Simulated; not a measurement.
## Structures of Sc$_{2}$C: which is lowest?

Plane-wave DFT with scalar-relativistic PAW potentials, cutoff 420 eV, Γ-centred meshes chosen by cell and gap, Gaussian smearing with energies taken to zero width. Every cell was relaxed (cell and atoms) in a run of its own, within the symmetry of its start. Functional: PBEsol.

Relaxed structures (starts from databases or built by putting these elements on another compound's sites):
A. P-3m1, 3 atoms in the computed cell, a = 3.288 Å, c = 5.625 Å; sites (symmetry × multiplicity) Sc 3m. × 2, C -3m. × 1; start: database
B. R-3m, 3 atoms in the computed cell, a = 3.299 Å, c = 16.472 Å; sites (symmetry × multiplicity) Sc 3m × 6, C -3m × 3; start: built

Rank them by energy. Could pressure change the order?

```tsv
structure	group	E − E(lowest) (meV/atom)	V (Å³/atom)	gap on mesh (eV)
B	R-3m	0.0	17.25	0.00
A	P-3m1	35	17.56	0.00
```

B is lowest, 35 meV/atom under A. The lowest is also the densest of these, so pressure wouldn't bring one of the others in at first order. Other structures may lie lower than all of these, and vibrations aren't counted.

Run times: of two timed runs behind this (PBEsol cell relaxation; inputs of 3 atoms), the shorter needed 53 s of wall time and the longer 58 s, on one thread of Intel Xeon Platinum 8259CL (Skylake/Cascade Lake), where recorded. Some hosts were shared, so the times are rough. The program was a development build.
